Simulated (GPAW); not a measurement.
Crystal: SnAu (Yuanjiangite).

```
Au Sn
1.0
     4.31400    0.00000    0.00000
    -2.15700    3.73603    0.00000
     0.00000    0.00000    5.51200
Au Sn
2 2
Cartesian
  0.0000 0.0000 2.7560
  0.0000 0.0000 0.0000
  2.1570 1.2453 4.1340
  0.0000 2.4907 1.3780
```

```yaml
Program: GPAW 26.7.0
Task: relaxation of cell and atoms
Functional: TASK
Potentials_or_basis: GPAW PAW data sets (gpaw-data 1.2.1)
Cutoff: 600 eV
Basis: pw
k_mesh: 5 × 5 × 3
Occupations: fermi-dirac, width 0.05 eV
Spin: no spin polarisation
```

At the start: pressure 7.7 GPa; volume 22.21 Å³/atom.

How do energy, volume and symmetry change on relaxing?

Over 4 steps the energy falls by 41.7 meV/atom and the volume is 24.06 Å³/atom (+8.4 %); space group P6_3/mmc (No. 194, to 0.05 Å).

The path:
| step | energy change (eV) | largest force (eV/Å) | pressure (GPa) | volume (Å³) |
| --- | --- | --- | --- | --- |
| 1 | 0.0000 | 0.0000 | 7.72 | 88.84 |
| 2 | -0.0458 | 0.0000 | 6.43 | 89.86 |
| 3 | -0.1646 | 0.0000 | 0.66 | 95.55 |
| 4 | -0.1666 | 0.0004 | 0.09 | 96.26 |

Final structure:
```cif
data_structure
_symmetry_space_group_name_H-M 'P 1'
_symmetry_Int_Tables_number 1
_cell_length_a 4.4273
_cell_length_b 4.4273
_cell_length_c 5.6705
_cell_angle_alpha 90.000
_cell_angle_beta 90.000
_cell_angle_gamma 120.000
_cell_volume 96.26
loop_
_atom_site_label
_atom_site_type_symbol
_atom_site_fract_x
_atom_site_fract_y
_atom_site_fract_z
_atom_site_occupancy
Au1 Au 0.00000 0.00000 0.50000 1
Au2 Au 0.00000 0.00000 0.00000 1
Sn1 Sn 0.66667 0.33333 0.75000 1
Sn2 Sn 0.33333 0.66667 0.25000 1
```

Caveat: the k mesh is coarse (spacing up to 0.38 Å⁻¹), so the values aren't converged; with these Cu and Au data sets, volumes or pressures lay over 1.5 % or 2 GPa off other programs in two to four cells of ten; the real-space grid changes only in steps as the cell moves; the PAW data sets were made with another functional, which shifts forces and pressure a little.

Cost: the TASK cell relaxation behind this (4 atoms in its input) needed 7.6 min on one thread of Arm Neoverse V2. The host was shared with other jobs, which can slow a run.
